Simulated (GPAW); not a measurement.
# Li3BrO (Pm-3m) in GPAW: reference runs

Reference runs on Li3BrO: the cell as given and a disturbed copy.

Everything below comes from runs of GPAW 26.7.0. Logs are shortened: lines on timing, memory, paths and dates and some standing lists are left out, and cuts for length are marked. The log counts tension as positive stress, the text compression.

## 1. The crystal as given

It takes space group Pm-3m (No. 221, cubic). Conventional cell: a = 4.056 Å, b = 4.056 Å, c = 4.056 Å, α = 90.00°, β = 90.00°, γ = 90.00°. Br (site symmetry m-3m) has 12 Li at 2.87 Å as nearest neighbours. O (site symmetry m-3m) has 6 Li at 2.03 Å as nearest neighbours. Li (site symmetry 4/mmm) is surrounded by 2 O at 2.03 Å.

## 2. Single point, PBE

File run.py:

```python
from ase import Atoms
from ase.dft.bandgap import bandgap
from ase.io import write
from ase.units import Bohr, GPa
from gpaw import GPAW, PW
from gpaw.elf import elf_from_dft_calculation

atoms = Atoms(['Br', 'O', 'Li', 'Li', 'Li'],
              cell=[[4.056, 0.0, 0.0],
                    [0.0, 4.056, 0.0],
                    [0.0, 0.0, 4.056]],
              scaled_positions=[[0.5, 0.5, 0.5],
                                [0.0, 0.0, 0.0],
                                [0.0, 0.0, 0.5],
                                [0.0, 0.5, 0.0],
                                [0.5, 0.0, 0.0]],
              pbc=True)

calc = GPAW(mode=PW(800),
            xc='PBE',
            kpts={'size': (7, 7, 7), 'gamma': True},
            occupations={'name': 'fermi-dirac', 'width': 0.05},
            nbands=19,
            convergence={'density': 1e-05, 'energy': 1e-05},
            maxiter=150,
            txt='gpaw.txt')
atoms.calc = calc
energy = atoms.get_potential_energy()
forces = atoms.get_forces()
stress = atoms.get_stress()
calc.write('gs.gpw')
write('result.traj', atoms)
print(f'Energy: {energy:.6f} eV')
print('Forces (eV/A):')
print(forces.round(4))
print('Stress (GPa):', (stress / GPa).round(3))
print('Fermi level:', round(calc.get_fermi_level(), 4), 'eV')
print(f'Gap: {bandgap(calc)[0]:.4f} eV, direct: {bandgap(calc, direct=True)[0]:.4f} eV')

# fields on the real-space grid
write('density.cube', atoms, data=calc.get_pseudo_density() * Bohr**3)
write('potential.cube', atoms, data=calc.get_electrostatic_potential())
write('elf.cube', atoms, data=elf_from_dft_calculation(calc).data)
```

Potentials or basis: GPAW PAW data sets (gpaw-data 1.2.1), pw.

Launch:

```sh
$ OMP_NUM_THREADS=1 python run.py
```

gpaw.txt:

```text
__  _  _
 | _ |_)|_||  |
 |__||  | ||/\| - 26.7.0

Input parameters:
  mode=PW(ecut=800.0),
  convergence={'density': 1e-05, 'energy': 1e-05},
  kpts=MonkhorstPack(size=(7, 7, 7), gamma=True),
  maxiter=150,
  nbands=19,
  occupations=Occupations(name='fermi-dirac', width=0.05),
  xc=XC(name='PBE')

Diagonalizing LCAO Hamiltonian
Converting LCAO to pw mode
   .---------.
  /|         |
 * |         |
 | |   Br    |
 Li|         |
 | .---------.
 |/i        /
 O----Li---*

Atoms  # Å, Bohr magnetons
|   | symbol |        x |        y |        z |    initial magnetic moments |
|---|--------|----------|----------|----------|-----------------------------|
| 0 |     Br | 2.028000 | 2.028000 | 2.028000 | ( 0.0000,  0.0000,  0.0000) |
| 1 |      O | 0.000000 | 0.000000 | 0.000000 | ( 0.0000,  0.0000,  0.0000) |
| 2 |     Li | 0.000000 | 0.000000 | 2.028000 | ( 0.0000,  0.0000,  0.0000) |
| 3 |     Li | 0.000000 | 2.028000 | 0.000000 | ( 0.0000,  0.0000,  0.0000) |
| 4 |     Li | 2.028000 | 0.000000 | 0.000000 | ( 0.0000,  0.0000,  0.0000) |

Unit cell  # Å
| periodic |        x |        y |        z |  lengths |    angles |
|----------|----------|----------|----------|----------|-----------|
|      yes | 4.056000 | 0.000000 | 0.000000 | 4.056000 | 90.000000 |
|      yes | 0.000000 | 4.056000 | 0.000000 | 4.056000 | 90.000000 |
|      yes | 0.000000 | 0.000000 | 4.056000 | 4.056000 | 90.000000 |

Number of symmetries: 48
Symmetry operations  # r_c * U_cc + t_c -> r_c
|    | kind |            matrix            |
|----|------|------------------------------|
|  0 |  E   |  1, 0, 0,  0, 1, 0,  0, 0, 1 |
|  1 |  σ   |  1, 0, 0,  0, 1, 0,  0, 0,-1 |
|  2 |  σ   |  1, 0, 0,  0, 0, 1,  0, 1, 0 |
|  3 |  C4  |  1, 0, 0,  0, 0, 1,  0,-1, 0 |
|  4 |  C4  |  1, 0, 0,  0, 0,-1,  0, 1, 0 |
|  5 |  σ   |  1, 0, 0,  0, 0,-1,  0,-1, 0 |
|  6 |  σ   |  1, 0, 0,  0,-1, 0,  0, 0, 1 |
|  7 |  C2  |  1, 0, 0,  0,-1, 0,  0, 0,-1 |
|  8 |  σ   |  0, 1, 0,  1, 0, 0,  0, 0, 1 |
|  9 |  C2  |  0, 1, 0,  1, 0, 0,  0, 0,-1 |
| 10 |  C3  |  0, 1, 0,  0, 0, 1,  1, 0, 0 |
| 11 |  S6  |  0, 1, 0,  0, 0, 1, -1, 0, 0 |
| 12 |  S6  |  0, 1, 0,  0, 0,-1,  1, 0, 0 |
| 13 |  C3  |  0, 1, 0,  0, 0,-1, -1, 0, 0 |
| 14 |  C4  |  0, 1, 0, -1, 0, 0,  0, 0, 1 |
| 15 |  S4  |  0, 1, 0, -1, 0, 0,  0, 0,-1 |
| 16 |  C3  |  0, 0, 1,  1, 0, 0,  0, 1, 0 |
| 17 |  S6  |  0, 0, 1,  1, 0, 0,  0,-1, 0 |
| 18 |  σ   |  0, 0, 1,  0, 1, 0,  1, 0, 0 |
| 19 |  C4  |  0, 0, 1,  0, 1, 0, -1, 0, 0 |
| 20 |  C2  |  0, 0, 1,  0,-1, 0,  1, 0, 0 |
| 21 |  S4  |  0, 0, 1,  0,-1, 0, -1, 0, 0 |
| 22 |  S6  |  0, 0, 1, -1, 0, 0,  0, 1, 0 |
| 23 |  C3  |  0, 0, 1, -1, 0, 0,  0,-1, 0 |
| 24 |  S6  |  0, 0,-1,  1, 0, 0,  0, 1, 0 |
| 25 |  C3  |  0, 0,-1,  1, 0, 0,  0,-1, 0 |
| 26 |  C4  |  0, 0,-1,  0, 1, 0,  1, 0, 0 |
| 27 |  σ   |  0, 0,-1,  0, 1, 0, -1, 0, 0 |
| 28 |  S4  |  0, 0,-1,  0,-1, 0,  1, 0, 0 |
| 29 |  C2  |  0, 0,-1,  0,-1, 0, -1, 0, 0 |
| 30 |  C3  |  0, 0,-1, -1, 0, 0,  0, 1, 0 |
| 31 |  S6  |  0, 0,-1, -1, 0, 0,  0,-1, 0 |
| 32 |  C4  |  0,-1, 0,  1, 0, 0,  0, 0, 1 |
| 33 |  S4  |  0,-1, 0,  1, 0, 0,  0, 0,-1 |
| 34 |  S6  |  0,-1, 0,  0, 0, 1,  1, 0, 0 |
| 35 |  C3  |  0,-1, 0,  0, 0, 1, -1, 0, 0 |
| 36 |  C3  |  0,-1, 0,  0, 0,-1,  1, 0, 0 |
| 37 |  S6  |  0,-1, 0,  0, 0,-1, -1, 0, 0 |
| 38 |  σ   |  0,-1, 0, -1, 0, 0,  0, 0, 1 |
| 39 |  C2  |  0,-1, 0, -1, 0, 0,  0, 0,-1 |
| 40 |  σ   | -1, 0, 0,  0, 1, 0,  0, 0, 1 |
| 41 |  C2  | -1, 0, 0,  0, 1, 0,  0, 0,-1 |
| 42 |  C2  | -1, 0, 0,  0, 0, 1,  0, 1, 0 |
| 43 |  S4  | -1, 0, 0,  0, 0, 1,  0,-1, 0 |
| 44 |  S4  | -1, 0, 0,  0, 0,-1,  0, 1, 0 |
| 45 |  C2  | -1, 0, 0,  0, 0,-1,  0,-1, 0 |
| 46 |  C2  | -1, 0, 0,  0,-1, 0,  0, 0, 1 |
| 47 |  i   | -1, 0, 0,  0,-1, 0,  0, 0,-1 |

BZ-sampling:
  Number of BZ points: 343
  Number of IBZ points: 20

  Monkhorst-Pack size: [7, 7, 7]
  Monkhorst-Pack shift: [0, 0, 0]

K-points  # in reciprocal-cell coordinates
|     |                                coordinates |     weight |
|-----|--------------------------------------------|------------|
|   0 | (  0.00000000,   0.00000000,   0.00000000) | 0.00291545 |
|   1 | (  0.14285714,   0.00000000,   0.00000000) | 0.01749271 |
|   2 | (  0.14285714,   0.14285714,   0.00000000) | 0.03498542 |
|   3 | (  0.14285714,   0.14285714,   0.14285714) | 0.02332362 |
|   4 | (  0.28571429,   0.00000000,   0.00000000) | 0.01749271 |
|   5 | (  0.28571429,   0.14285714,   0.00000000) | 0.06997085 |
|   6 | (  0.28571429,   0.14285714,   0.14285714) | 0.06997085 |
|   7 | (  0.28571429,   0.28571429,   0.00000000) | 0.03498542 |
|   8 | (  0.28571429,   0.28571429,   0.14285714) | 0.06997085 |
|   9 | (  0.28571429,   0.28571429,   0.28571429) | 0.02332362 |
| ... |                                            |            |
|  19 | (  0.42857143,   0.42857143,   0.42857143) | 0.02332362 |

Plane wave coefficients: 3455
Cutoff: 800.0 eV

Spin-components: 1 (collinear spins)
Bands:           19
Projectors:      19
Spin-degeneracy: 2
Datatype:        complex128

Parallelization:
  kpt:    1
  domain: 1
  band:   1

Density:
  Valence electrons: 16.0
  Components: 1
  Grid points: [27 27 27]
  Charge: 0.0  # |e|

Potential:
  Grid points: [27 27 27]

species:
  Br:
    name:    Bromine
    Z:       35.0
    valence: 7
    core:    28
    charge:  0.0  # [|e|]
    compensation charges:
      type: gauss
      rc: 0.35  # [Å]
      lmax: 2
    cutoffs:
      filter: 1.98  # [Å]
      core: 2.38  # [Å]
    projectors
    | kind |    occ | energy [eV] | rcut [Å] |
    |------|--------|-------------|----------|
    |   4s |  2.000 |     -20.121 |    1.111 |
    |   4p |  5.000 |      -7.861 |    1.111 |
    |    s |        |       7.091 |    1.111 |
    |    p |        |      19.351 |    1.111 |
    |    d |        |       0.000 |    1.111 |

    Using partial waves for Br as LCAO basis

  O:
    name:    Oxygen
    Z:       8.0
    valence: 6
    core:    2
    charge:  0.0  # [|e|]
    compensation charges:
      type: gauss
      rc: 0.21  # [Å]
      lmax: 2
    cutoffs:
      filter: 1.17  # [Å]
      core: 0.83  # [Å]
    projectors
    | kind |    occ | energy [eV] | rcut [Å] |
    |------|--------|-------------|----------|
    |   2s |  2.000 |     -23.961 |    0.688 |
    |   2p |  4.000 |      -9.029 |    0.598 |
    |    s |        |       3.251 |    0.688 |
    |    p |        |      18.182 |    0.598 |
    |    d |        |       0.000 |    0.619 |

    Using partial waves for O as LCAO basis

  Li:
    name:    Lithium
    Z:       3.0
    valence: 1
    core:    2
    charge:  0.0  # [|e|]
    compensation charges:
      type: gauss
      rc: 0.33  # [Å]
      lmax: 2
    cutoffs:
      filter: 1.91  # [Å]
      core: 2.55  # [Å]
    projectors
    | kind |    occ | energy [eV] | rcut [Å] |
    |------|--------|-------------|----------|
    |   2s |  1.000 |      -2.874 |    1.058 |
    |   2p |  0.000 |      -1.090 |    1.058 |
    |    s |        |      24.337 |    1.058 |

    Using partial waves for Li as LCAO basis

Reference energy: -73551.463491  # eV

eigensolver:
  PPCG
  Converge bands: occupied
  niter=2

density mixing:
  MSR1-Mixer
  Pratt-step length: 0.05
  Maximum mixing coefficient: 0.75
  Old densities: 10
  SVD Regularization: 0.005
  Good broyden scale: 1.0
  Trust region scale: 1.0
  Backstep threshold: 4.0
  History deletion threshold: 6.0
  Fourier metric: weight=20.0, sigma=0.015

occupation numbers:
  Fermi-Dirac:
    width: 0.0500  # eV

poisson solver:
  ecut: 6400.0  # eV

xc functional:
  name: PBE with 2 nearest neighbor stencil

convergence criteria:
- Maximum integral of absolute [dens]ity change: 1e-05 electrons / valence electron
- Maximum [total energy] change in last 3 cyles: 1e-05 eV / valence electron
- Maximum integral of absolute [eigenst]ate change: 4e-08 eV^2 / valence electron
maximum number of iterations: 150

SCF iterations
|iter     | |      energy | eigst |  dens |
|---------|-|-------------|-------|-------|
|iter:   1| |  -23.918237 | -0.48 |       |
|iter:   2| |  -23.095016 | -2.34 | -0.85 |
|iter:   3| |  -21.018067 | -1.32 | -0.90 |
|iter:   4| |  -20.950373 | -2.27 | -1.25 |
|iter:   5| |  -20.934566 | -3.25 | -1.47 |
|iter:   6| |  -20.934140 | -4.24 | -2.19 |
|iter:   7| |  -20.934429 | -4.52 | -2.56 |
|iter:   8| |  -20.934366 | -5.69 | -3.10 |
|iter:   9| |  -20.934366c| -8.26c| -4.20 |
|iter:  10| |  -20.934366c| -8.13c| -4.60 |
|iter:  11| |  -20.934366c| -9.60c| -6.00c|

Converged in 11 steps
Energy contributions relative to reference atoms: (reference = -73551.463491)

Energy contributions:
  Kinetic:          22.031512
  Coulomb:         -21.859020
  Zero:              0.231972
  External:          0.000000
  Xc:              -21.338830
  Entropy:          -0.000000
  Spinorbit:         0.000000
  ----------------------------
  Free energy:     -20.934366
  Extrapolated:    -20.934366

dipole moment: (-16.039635, -16.039635, -16.039635)  # |e|*Ang

Fermi level: 3.607
Eigenvalues  # (at kpt = [0.000, 0.000, 0.000])
| band index |      eig [eV] | occ [0-2] |
|------------|---------------|-----------|
|          0 |       -13.140 |     2.000 |
|          1 |       -12.328 |     2.000 |
|          2 |        -0.899 |     2.000 |
|          3 |        -0.899 |     2.000 |
|          4 |        -0.899 |     2.000 |
|          5 |         1.510 |     2.000 |
[... 8 lines left out ...]
|         14 |        13.590 |     0.000 |
|         15 |        13.590 |     0.000 |
|        ... |               |           |
|         18 |        21.872 |     0.000 |

Gap: 4.113 eV
Transition (v -> c):
  (s=0, k=16, n=7, [0.43, 0.43, 0.00]) -> (s=0, k=0, n=8, [0.00, 0.00, 0.00])
Direct/indirect transitions are different
Direct gap: 4.475 eV
Transition at: (s=0, k=16, n=7, [0.43, 0.43, 0.00])

Forces  # eV/Ang
|        x |        y |       z |
|----------|----------|---------|
|  0.00000 |  0.00000 | 0.00000 |  # Br   0
| -0.00000 |  0.00000 | 0.00000 |  # O    1
|  0.00000 | -0.00000 | 0.00000 |  # Li   2
| -0.00000 | -0.00000 | 0.00000 |  # Li   3
| -0.00000 |  0.00000 | 0.00000 |  # Li   4

Stress tensor  # eV/Ang^3
|        x |        y |        z |
|----------|----------|----------|
| 0.009598 | 0.000000 | 0.000000 |
| 0.000000 | 0.009598 | 0.000000 |
| 0.000000 | 0.000000 | 0.009598 |

# Writing to gs.gpw (mode='')
```

It took 31 s on 1 thread of Intel Xeon Platinum 8259CL at 2.50GHz (Skylake/Cascade Lake), shared host; peak memory 0.19 GiB.

What came out:

| Property | Result |
| --- | --- |
| Free energy | -20.9344 eV |
| Pressure | -1.5 GPa |
| Band gap on the k mesh | 4.11 eV, indirect (least direct gap 4.48 eV) |

Caveat: an odd mesh through Γ misses points on the zone boundary, where band edges often lie. A hybrid or GW would open this gap; PBE tends to underestimate it.

## 3. Single point, PBE (atoms moved at random, drawn with an rms of 0.05 Å)

File run.py:

```python
from ase.dft.bandgap import bandgap
from ase.io import read, write
from ase.units import GPa
from gpaw import GPAW, PW

atoms = read('POSCAR')

calc = GPAW(mode=PW(800),
            xc='PBE',
            kpts={'size': (7, 7, 7), 'gamma': True},
            occupations={'name': 'fermi-dirac', 'width': 0.05},
            nbands=19,
            convergence={'density': 1e-05, 'energy': 1e-05},
            maxiter=150,
            txt='gpaw.txt')
atoms.calc = calc
energy = atoms.get_potential_energy()
forces = atoms.get_forces()
stress = atoms.get_stress()
calc.write('gs.gpw')
write('result.traj', atoms)
print(f'Energy: {energy:.6f} eV')
print('Forces (eV/A):')
print(forces.round(4))
print('Stress (GPa):', (stress / GPa).round(3))
print('Fermi level:', round(calc.get_fermi_level(), 4), 'eV')
print(f'Gap: {bandgap(calc)[0]:.4f} eV, direct: {bandgap(calc, direct=True)[0]:.4f} eV')
```

File POSCAR:

```
Li3BrO
1.0
    4.0560000000      0.0000000000      0.0000000000
    0.0000000000      4.0560000000      0.0000000000
    0.0000000000      0.0000000000      4.0560000000
Br O Li
1 1 3
Direct
    0.5073040000      0.4998550000      0.4920170000
    0.0048790000     -0.0121500000     -0.0118890000
   -0.0129290000      0.0054890000      0.5043870000
    0.0036690000      0.4945390000     -0.0020610000
    0.5051870000     -0.0023280000     -0.0005860000
```

Potentials or basis: GPAW PAW data sets (gpaw-data 1.2.1), pw.

Launch:

```sh
$ OMP_NUM_THREADS=1 python run.py
```

It took 3.6 min on 1 thread of Intel Xeon Platinum 8259CL at 2.50GHz (Skylake/Cascade Lake), shared host; peak memory 0.5 GiB.

It converged, with:

```
Free energy            : -20.9162 eV
Pressure               : -1.4 GPa
Largest force          : 0.340 eV/Å
Band gap on the k mesh : 4.11 eV, indirect (least direct gap 4.47 eV)
```

Forces in eV/Å, atoms in the order of the input:
```
Br  -0.023 -0.093 -0.021
O   -0.053  0.245  0.229
Li   0.123 -0.102 -0.164
Li   0.025  0.006 -0.017
Li  -0.071 -0.057 -0.026
```

Stress tensor (GPa, compression positive):
```
-1.53  0.03  0.01
 0.03 -1.52 -0.02
 0.01 -0.02 -1.29
```

Levels at points of the mesh, in eV from the valence-band top:
| k point | band 5 | band 6 | band 7 | band 8 | band 9 | band 10 | band 11 | band 12 |
| --- | --- | --- | --- | --- | --- | --- | --- | --- |
| (0.00, 0.00, 0.00) | -2.78 | -0.38 | -0.37 | -0.37 | 4.11 | 6.15 | 6.16 | 10.98 |

Caveat: an odd mesh through Γ misses points on the zone boundary, where band edges often lie.
